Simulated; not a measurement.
# TiRh (P4/mmm): further runs

Runs on TiRh. Level: PBEsol. Tasks: relaxation of cell and atoms.

Everything below comes from runs of the program. Logs are shortened: lines on timing, memory, paths and dates and some standing lists are left out, and cuts for length are marked.

## 1. Starting point

The structure is tetragonal, space group P4/mmm (No. 123). The conventional cell has a = 2.988 Å, b = 2.988 Å, c = 3.350 Å, α = 90.00°, β = 90.00°, γ = 90.00°. Around Rh (site symmetry 4/mmm) lie 8 Ti at 2.70 Å and 4 Rh at 2.99 Å. Around Ti (site symmetry 4/mmm) lie 8 Rh at 2.70 Å and 4 Ti at 2.99 Å.

## 2. Relaxation of cell and atoms, PBEsol

input.yaml

```yaml
crystal:
  lattice:
    - [2.988, 0.0, 0.0]
    - [0.0, 2.988, 0.0]
    - [0.0, 0.0, 3.35]
  atoms:
    - { symbol: Rh, position: [0.0, 0.0, 0.0] }
    - { symbol: Ti, position: [0.5, 0.5, 0.5] }
kpoints:
  mp_grid: { grid: [9, 9, 8] }
scf:
  occupations: { method: fermi_dirac, width: 0.05 }
hamiltonian:
  xc: pbesol
  pseudopotentials: { kind: all_electron, lapw: { basis_error: 0.001 } }
output:
  forces: true
  stress: true
relax:
  f_tol: 0.005
  max_steps: 60
  cell: {}
```

Potentials or basis: all-electron LAPW, scalar-relativistic.

Started as:

```bash
$ dft run input.yaml --threads 1 --pin off --max-ram 3072MiB --backend cpu --events-out ev --progress --plain --runs-dir out
```

Log:

```text
Warning: RAYON_NUM_THREADS=1 ignored (pool sized by the plan → 1); use --threads N
The last accepted step is kept in <dir> (removed where the run ends without a failure and the disk answers)
LAPW: plane waves up to 8.572 Å⁻¹, error target 1.0e-3 eV per atom; small_component_spin mean_spin; Ti in spheres of 1.278 Å, 12 of its electrons in bands, Dirac shells []; Rh in spheres of 1.338 Å, 27 of its electrons in bands, Dirac shells [] (how accurate: hamiltonian.pseudopotentials.lapw.basis_error, Limitations)
Engine: dft, x86_64-unknown-linux-gnu
Pseudopotentials: kind: all_electron
Pseudopotential: Rh, LAPW, valence charge 27, lapw/all_electron/scalar/gaussian/Rh, Koelling and Harmon's equation, gaussian nucleus
Pseudopotential: Ti, LAPW, valence charge 12, lapw/all_electron/scalar/gaussian/Ti, Koelling and Harmon's equation, gaussian nucleus
Functional definition: PBEsol
  exchange = pbesol_x
  correlation = pbesol_c
Crystal: 2 atoms, lattice volume = 29.909 Å³
Basis set: ecut = 279.9341906884582 eV, 305 PW (Γ), exchange–correlation at level 2
Bands: 24, of which v1, the nominal top of the filled ones, is band 20 counted from 1 (19 counted from 0)
Symmetry: 16 space group operations
Space group: P4/mmm (ITA 123), of the structure as read, at distance tolerance 3.1e-5 Å
k-points: 75 of 648
Non-local potential: Rh, projectors of the file, none
Non-local potential: Ti, projectors of the file, none
Initial density: superposition of atomic densities (chi_scale 0.1, normalization cell, long waves kept (reshape's long-wave potential 0.00 eV rms))
Initial wavefunctions: plane waves of lowest kinetic energy (no species holds an atomic orbital)
Functional: x = pbesol(κ = 0.804, μ = 0.12345679012345678), c = pbesol(β = 0.046)
iter 1 solved again at ethr=3.24e-3 eV; its pass at ethr=1.00e-1 eV (dr2=1.26e0 eV) is discarded
SCF iter   1: F=—  HF=-153333.353826 eV  |F-HF|=—  |Δ(HF+E_count)|=         —  Δρ=6.02e-2  dr2=1.26e0  ethr=3.24e-3  ⟨swp⟩=2.0  Hψ=11627  notcnv=0
preconditioner: auto → Kerker (q_TF=auto, 2.852 Å⁻¹)  [metal: Δε(μ)=0.020 eV  Ē_g=4.781 eV  σ=0.050 eV  W_gap=0.10  n_scr=14 (ndim 8)  ℏωp=24.5 eV  f_vac=0.000  D(μ)=2.88/eV (n_scr^D=28)]
SCF iter   2: F=—  HF=-153334.348418 eV  |F-HF|=—  |Δ(HF+E_count)|=   9.95e-1  Δρ=9.31e-2  dr2=4.89e0  ethr=3.24e-3  ⟨swp⟩=2.3  Hψ=5370  notcnv=0  recentre
iter 3 solved again at ethr=2.48e-4 eV; its pass at ethr=3.24e-3 eV (dr2=9.69e-2 eV) is discarded
SCF iter   3: F=—  HF=-153332.316078 eV  |F-HF|=—  |Δ(HF+E_count)|=    2.03e0  Δρ=2.07e-2  dr2=9.70e-2  ethr=2.48e-4  ⟨swp⟩=2.0  Hψ=9106  notcnv=0
SCF iter   4: F=—  HF=-153332.222831 eV  |F-HF|=—  |Δ(HF+E_count)|=         —  Δρ=7.20e-3  dr2=1.39e-2  ethr=2.48e-4  ⟨swp⟩=2.0  Hψ=5695  notcnv=0
the basis was enlarged: its passes take 281.9 KiB over the memory plan, 1 of 1 planned eigensolver slots
SCF iter   5: F=—  HF=-153332.223279 eV  |F-HF|=—  |Δ(HF+E_count)|=   4.48e-4  Δρ=4.38e-3  dr2=8.21e-3  ethr=3.57e-5  ⟨swp⟩=2.0  Hψ=5421  notcnv=0
[... 54 lines left out ...]
SCF iter   1: F=—  HF=-153332.250073 eV  |F-HF|=—  |Δ(HF+E_count)|=         —  Δρ=3.63e-5  dr2=3.35e-7  ethr=5.36e-9  ⟨swp⟩=4.7  Hψ=10744  notcnv=0
preconditioner: auto → Kerker (q_TF=auto, 2.868 Å⁻¹)  [metal: Δε(μ)=0.024 eV  Ē_g=4.825 eV  σ=0.050 eV  W_gap=0.12  n_scr=14 (ndim 8)  ℏωp=24.9 eV  f_vac=0.000  D(μ)=2.00/eV (n_scr^D=18)]
SCF iter   2: F=—  HF=-153332.250074 eV  |F-HF|=—  |Δ(HF+E_count)|=   3.10e-7  Δρ=4.20e-5  dr2=9.54e-7  ethr=8.59e-10  ⟨swp⟩=2.0  Hψ=5413  notcnv=0
SCF iter   3: F=—  HF=-153332.250074 eV  |F-HF|=—  |Δ(HF+E_count)|=   1.58e-7  Δρ=2.35e-5  dr2=1.72e-7  ethr=8.59e-10  ⟨swp⟩=2.0  Hψ=5413  notcnv=0
SCF iter   4: F=-153332.250074 eV  HF=-153332.250074 eV  |F-HF|=3.33e-8  |Δ(HF+E_count)|=   4.63e-8  Δρ=9.82e-6  dr2=3.40e-8  ethr=4.42e-10  ⟨swp⟩=2.0  Hψ=5413  notcnv=0
SCF 5 converged in 4 iterations: F = -153332.250074 eV  dr2 = 3.40e-8
relax step   5: F+E_penalty+E_count = -153332.25007353 eV  Δ(F+E_penalty+E_count) = -7.614e-6 eV  max|allowed force component| = 3.944e-31 eV/Å  Δτ_max = 0.0000 Å  P = +0.001 GPa  Ω = 28.887 Å³  (4 SCF iters, accepted)
Basis set: ecut = 286.5029227305888 eV, 313 PW (Γ), exchange–correlation at level 2
iter 1 solved again at ethr=1.25e-10 eV; its pass at ethr=1.00e-1 eV (dr2=4.87e-8 eV) is discarded
SCF iter   1: F=—  HF=-153332.250084 eV  |F-HF|=—  |Δ(HF+E_count)|=         —  Δρ=1.35e-5  dr2=3.78e-8  ethr=1.25e-10  ⟨swp⟩=5.0  Hψ=13066  notcnv=0  reapply=37
SCF iter   2: F=—  HF=-153332.250084 eV  |F-HF|=—  |Δ(HF+E_count)|=   2.17e-7  Δρ=1.28e-5  dr2=8.35e-8  ethr=9.70e-11  ⟨swp⟩=2.0  Hψ=5414  notcnv=0
SCF iter   3: F=-153332.250084 eV  HF=-153332.250084 eV  |F-HF|=2.38e-8  |Δ(HF+E_count)|=   1.28e-8  Δρ=7.55e-6  dr2=1.68e-8  ethr=9.70e-11  ⟨swp⟩=2.0  Hψ=5413  notcnv=0
SCF 6 converged in 3 iterations: F = -153332.250084 eV  dr2 = 1.68e-8
relax step   6: F+E_penalty+E_count = -153332.25008369 eV  Δ(F+E_penalty+E_count) = -1.016e-5 eV  max|allowed force component| = 7.889e-31 eV/Å  Δτ_max = 0.0000 Å  P = +0.001 GPa  Ω = 28.887 Å³  stress off target by 6.11e-3 GPa  SCF on the basis re-selected at this cell (its energy is not comparable with the rows above)  (3 SCF iters)
basis re-selected at this cell: Δ(F+E_penalty+E_count) = -1.016e-5 eV, ΔP = -0.000 GPa vs the last step (what re-selecting the basis moved, after the strain that the cell walked since its last selection, with what the two solves' SCF thresholds leave and, on support functions, any second-order correction that the steps lacked; it is no measure of the basis error at this ecutwfc). This SCF's stress stands 6.11e-3 GPa from its target on what of the cell is left free (relax.cell.stress_tol is 5.00e-2 GPa) and its largest allowed force component is 7.89e-31 eV/Å (relax.f_tol is 5.00e-3 eV/Å): within both
SCF converged after 3 iterations
Free energy (F): -153332.250084 eV
Harris-Foulkes:  -153332.250084 eV  (|F-HF|=2.38e-8)
Internal energy: -153332.233084 eV  (E = F + TS)
E sigma→0 (E₀):  -153332.241584 eV
Entropy (-TS):   -0.017000 eV (-8.500 meV/atom)
Fermi energy:    20.283314 eV
--- Per-component energies (eV) ---
  E_band       = -2971.192652
  E_kinetic    = 158972.286622
  E_xc         = -4838.163080
  E_electrostatic = -307466.356627  (all electrons and nuclei)
  E_smearing   = -0.017000  (= −TS)
  E_closure    = 0.000000  (closes the sum)
  E_atoms      = -153315.383063  (free atoms, spherical and without spin; not in F)
  Σ components = -153332.250084   (vs F -153332.250084, Δ=0.00e0)
  Basis errors (estimates in eV, not in F): energy 2.2e-4 per atom: plane waves 1.8e-4 (9.8e-5 summed), levels above the bands 2.8e-19, relativity 1.6e-8, radial functions 3.6e-5, core shells 1.2e-6; eigenvalues (radial functions only) 1.0e-6; not estimated: angular momenta, meshes, grids; target (lapw.basis_error) 1.0e-3; muffin-tin radii Ti 1.263 Å, Rh 1.322 Å
--- Forces (eV/Å), atoms counted from 1 ---
  atom   1  Rh    -0.00000000    -0.00000000     0.00000000
  atom   2  Ti    -0.00000000    -0.00000000     0.00000000
  max |Σ_I F_I| component: 7.89e-30 eV/Å
--- Stress (GPa, compression-positive) ---
       -0.002036       0.000000       0.000000
        0.000000      -0.002036       0.000000
        0.000000       0.000000       0.006108
  P = ⅓ Tr σ = 0.0007 GPa (0.007 kbar)
--- Relaxed structure (5 steps of the walk, 5 accepted, 1 SCFs on fresh bases) ---
  F+E_penalty+E_count = -153332.25008369 eV   max|allowed force component| = 7.889e-31 eV/Å   (the final SCF, on the basis selected at the relaxed cell)
  cell:  # Å, volume = 28.8866 Å³
    - [2.9222190974414786, 4.287138253764343e-34, 0.0]
    - [4.287138253764343e-34, 2.9222190974414786, 0.0]
    - [0.0, 0.0, 3.382756813477542]
  atoms:
    - { symbol: Rh, position: [-4.028467922496728e-36, 4.028467922496728e-36, 0.0] }
    - { symbol: Ti, position: [0.5, 0.5, 0.5] }
```

It took 2.4 min on 1 thread of Intel Xeon at 2.50GHz (Skylake/Cascade Lake), shared host; peak memory 0.44 GiB.

What came out:

```
Free energy                            : -153332.2501 eV
Relaxed volume                         : 14.44 Å³/atom
Relaxed cell                           : a = 2.922 Å, b = 2.922 Å, c = 3.383 Å, α = 90.00°, β = 90.00°, γ = 90.00°
Space group after relaxing (to 0.05 Å) : P4/mmm (No. 123)
Energy gained by relaxing              : 14.3 meV/atom
Ionic steps                            : 6
Pressure after relaxing                : 0.0 GPa
```

Step by step:
| step | energy change (eV) | largest force (eV/Å) | volume (Å³) |
| --- | --- | --- | --- |
| 1 | 0.0000 | 0.0000 | 29.91 |
| 2 | -0.0076 | 0.0000 | 27.96 |
| 3 | -0.0283 | 0.0000 | 28.93 |
| 4 | -0.0285 | 0.0000 | 28.89 |
| 5 | -0.0286 | 0.0000 | 28.89 |
| 6 | -0.0286 | 0.0000 | 28.89 |

Final structure:
```
CELL_PARAMETERS angstrom
2.92222 0.00000 0.00000
0.00000 2.92222 0.00000
0.00000 0.00000 3.38276
ATOMIC_POSITIONS crystal
Rh 0.00000 0.00000 0.00000
Ti 0.50000 0.50000 0.50000
```

## 3. Relaxation of cell and atoms, PBEsol, target pressure 5 GPa, at which the enthalpy is minimised

Edit input.yaml of step 2 so:

```diff
@@ -21,2 +21,2 @@
   max_steps: 60
-  cell: {}
+  cell: { p_target: 5 }
```

Potentials or basis: all-electron LAPW, scalar-relativistic.

Started as:

```bash
$ dft run input.yaml --threads 1 --pin off --max-ram 3072MiB --backend cpu --events-out ev --progress --plain --runs-dir out
```

Wall time 2.6 min (1 thread of Intel Xeon at 2.50GHz (Skylake/Cascade Lake), shared host); peak memory 0.44 GiB.

It converged, with:

* Free energy: -153332.2402 eV
* Relaxed volume: 14.12 Å³/atom
* Relaxed cell: a = 2.900 Å, b = 2.900 Å, c = 3.358 Å, α = 90.00°, β = 90.00°, γ = 90.00°
* Space group after relaxing (to 0.05 Å): P4/mmm (No. 123)
* Energy change on relaxing (the enthalpy is what falls): -9.3 meV/atom
* Ionic steps: 6
* Pressure after relaxing: 5.0 GPa

The path:
```
step  energy change (eV)  largest force (eV/Å)  volume (Å³)
   1              0.0000                0.0000        29.91
   2              0.0970                0.0000        26.70
   3             -0.0222                0.0000        28.38
   4             -0.0190                0.0000        28.25
   5             -0.0187                0.0000        28.24
   6             -0.0187                0.0000        28.24
```

Final structure:
```yaml
crystal:
  lattice:
    - [2.89987, 0.00000, 0.00000]
    - [0.00000, 2.89987, 0.00000]
    - [0.00000, 0.00000, 3.35824]
  atoms:
    - { symbol: Rh, position: [0.00000, 0.00000, 0.00000] }
    - { symbol: Ti, position: [0.50000, 0.50000, 0.50000] }
```

## 4. Relaxation of cell and atoms, PBEsol, target pressure 10 GPa, at which the enthalpy is minimised

Edit input.yaml of step 3 so:

```diff
@@ -21,2 +21,2 @@
   max_steps: 60
-  cell: { p_target: 5 }
+  cell: { p_target: 10 }
```

Started as:

```bash
$ dft run input.yaml --threads 1 --pin off --max-ram 3072MiB --backend cpu --events-out ev --progress --plain --runs-dir out
```

It took 2.5 min on 1 thread of Intel Xeon at 2.50GHz (Skylake/Cascade Lake), shared host; peak memory 0.44 GiB.

It converged, with:

* Free energy: -153332.2134 eV
* Relaxed volume: 13.83 Å³/atom
* Relaxed cell: a = 2.880 Å, b = 2.880 Å, c = 3.336 Å, α = 90.00°, β = 90.00°, γ = 90.00°
* Space group after relaxing (to 0.05 Å): P4/mmm (No. 123)
* Energy change on relaxing (the enthalpy is what falls): +4.1 meV/atom
* Ionic steps: 6
* Pressure after relaxing: 10.0 GPa

The path:
| step | energy change (eV) | largest force (eV/Å) | volume (Å³) |
| --- | --- | --- | --- |
| 1 | 0.0000 | 0.0000 | 29.91 |
| 2 | 0.1607 | 0.0000 | 26.24 |
| 3 | -0.0013 | 0.0000 | 27.84 |
| 4 | 0.0073 | 0.0000 | 27.68 |
| 5 | 0.0082 | 0.0000 | 27.66 |
| 6 | 0.0082 | 0.0000 | 27.66 |

Final structure:
```yaml
crystal:
  lattice:
    - [2.87976, 0.00000, 0.00000]
    - [0.00000, 2.87976, 0.00000]
    - [0.00000, 0.00000, 3.33582]
  atoms:
    - { symbol: Rh, position: [0.00000, 0.00000, 0.00000] }
    - { symbol: Ti, position: [0.50000, 0.50000, 0.50000] }
```

## 5. Relaxation of cell and atoms, PBEsol, target pressure 20 GPa, at which the enthalpy is minimised

Edit input.yaml of step 4 so:

```diff
@@ -21,2 +21,2 @@
   max_steps: 60
-  cell: { p_target: 10 }
+  cell: { p_target: 20 }
```

Started as:

```bash
$ dft run input.yaml --threads 1 --pin off --max-ram 3072MiB --backend cpu --events-out ev --progress --plain --runs-dir out
```

It took 2.6 min on 1 thread of Intel Xeon at 2.50GHz (Skylake/Cascade Lake), shared host; peak memory 0.44 GiB.

The run converged. Its results:

| Property | Result |
| --- | --- |
| Free energy | -153332.1210 eV |
| Relaxed volume | 13.33 Å³/atom |
| Relaxed cell | a = 2.844 Å, b = 2.844 Å, c = 3.297 Å, α = 90.00°, β = 90.00°, γ = 90.00° |
| Space group after relaxing (to 0.05 Å) | P4/mmm (No. 123) |
| Energy change on relaxing (the enthalpy is what falls) | +50.3 meV/atom |
| Ionic steps | 6 |
| Pressure after relaxing | 20.0 GPa |

The path:
```
step  energy change (eV)  largest force (eV/Å)  volume (Å³)
   1              0.0000                0.0000        29.91
   2              0.1995                0.0000        26.02
   3              0.0878                0.0000        26.78
   4              0.0989                0.0000        26.68
   5              0.1005                0.0000        26.67
   6              0.1005                0.0000        26.67
```

Final structure:
```cif
data_structure
_symmetry_space_group_name_H-M 'P 1'
_symmetry_Int_Tables_number 1
_cell_length_a 2.8441
_cell_length_b 2.8441
_cell_length_c 3.2967
_cell_angle_alpha 90.000
_cell_angle_beta 90.000
_cell_angle_gamma 90.000
_cell_volume 26.67
loop_
_atom_site_label
_atom_site_type_symbol
_atom_site_fract_x
_atom_site_fract_y
_atom_site_fract_z
_atom_site_occupancy
Rh1 Rh 0.00000 0.00000 0.00000 1
Ti1 Ti 0.50000 0.50000 0.50000 1
```

(Continued in part 2 of 2.)
